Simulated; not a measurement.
Relaxed (111) slab cut from Na2S (space group Fm-3m (No. 225)); the slab's formula is Na2S, its outer planes Na (top) and Na (bottom):

```
CELL_PARAMETERS angstrom
4.59734 0.00000 0.00000
-2.29867 3.98141 0.00000
0.00000 0.00000 24.38428
ATOMIC_POSITIONS crystal
Na 0.00000 0.00000 0.31087
S 0.66667 0.33333 0.34501
Na 0.33333 0.66667 0.38502
Na 0.66667 0.33333 0.46116
S 0.33333 0.66667 0.50000
Na 0.00000 0.00000 0.53884
Na 0.33333 0.66667 0.61498
S 0.00000 0.00000 0.65499
Na 0.66667 0.33333 0.68913
```

These are results of DFT PBEsol, scalar-relativistic, plane waves, PAW, not measurements. Plane waves to 420 eV, a k mesh through Γ of 6×6×1 on the computed 9-atom cell and Gaussian smearing (0.05 eV); no spin polarisation. A dipole correction removes the field between periodic images along c.

The potential is the smooth part; its values at the atoms depend on the PAW datasets.

**Question.** How does the plane-averaged electrostatic potential energy of an electron run along c, counted from the top of the valence band?

**Answer.**
| z (Å) | V (eV) |
| --- | --- |
| 2.71 | 4.06 |
| 2.98 | 4.06 |
| 3.25 | 4.06 |
| 3.52 | 4.06 |
| 3.79 | 4.06 |
| 4.06 | 4.06 |
| 4.33 | 4.05 |
| 4.61 | 4.05 |
| 4.88 | 4.05 |
| 5.15 | 4.04 |
| 5.42 | 4.03 |
| 5.69 | 4.00 |
| 5.96 | 3.95 |
| 6.23 | 3.85 |
| 6.50 | 3.67 |
| 6.77 | 3.30 |
| 7.04 | 2.21 |
| 7.32 | 0.01 |
| 7.59 | -1.84 |
| 7.86 | -2.73 |
| 8.13 | -2.44 |
| 8.40 | -2.06 |
| 8.67 | -1.87 |
| 8.94 | -1.68 |
| 9.21 | -1.52 |
| 9.48 | -0.96 |
| 9.75 | 0.82 |
| 10.02 | 2.44 |
| 10.30 | 2.86 |
| 10.57 | 2.57 |
| 10.84 | 1.13 |
| 11.11 | -0.77 |
| 11.38 | -1.59 |
| 11.65 | -1.79 |
| 11.92 | -1.79 |
| 12.19 | -1.81 |
| 12.46 | -1.79 |
| 12.73 | -1.79 |
| 13.00 | -1.59 |
| 13.28 | -0.77 |
| 13.55 | 1.13 |
| 13.82 | 2.57 |
| 14.09 | 2.86 |
| 14.36 | 2.44 |
| 14.63 | 0.82 |
| 14.90 | -0.96 |
| 15.17 | -1.52 |
| 15.44 | -1.68 |
| 15.71 | -1.87 |
| 15.99 | -2.06 |
| 16.26 | -2.44 |
| 16.53 | -2.73 |
| 16.80 | -1.84 |
| 17.07 | 0.01 |
| 17.34 | 2.21 |
| 17.61 | 3.29 |
| 17.88 | 3.67 |
| 18.15 | 3.85 |
| 18.42 | 3.95 |
| 18.69 | 4.00 |
| 18.97 | 4.03 |
| 19.24 | 4.04 |
| 19.51 | 4.05 |
| 19.78 | 4.05 |
| 20.05 | 4.05 |
| 20.32 | 4.06 |
| 20.59 | 4.06 |
| 20.86 | 4.06 |
| 21.13 | 4.06 |
| 21.40 | 4.06 |
| 21.67 | 4.06 |

The vacuum level lies 4.06 eV above the top of the valence band.

Wall times: PBEsol cell relaxation (3 atoms), 8.1 s on one thread of Arm Neoverse V2; PBEsol relaxation (9 atoms), 41 s on one thread (processor not recorded). Launch command of the longer: `dft run input.yaml --threads 1 --pin off --max-ram 3072MiB --backend cpu --events-out ev --progress --plain --runs-dir out`. The times give a sense of scale, and aren't a controlled comparison. Some hosts were shared, and the program was a development build.
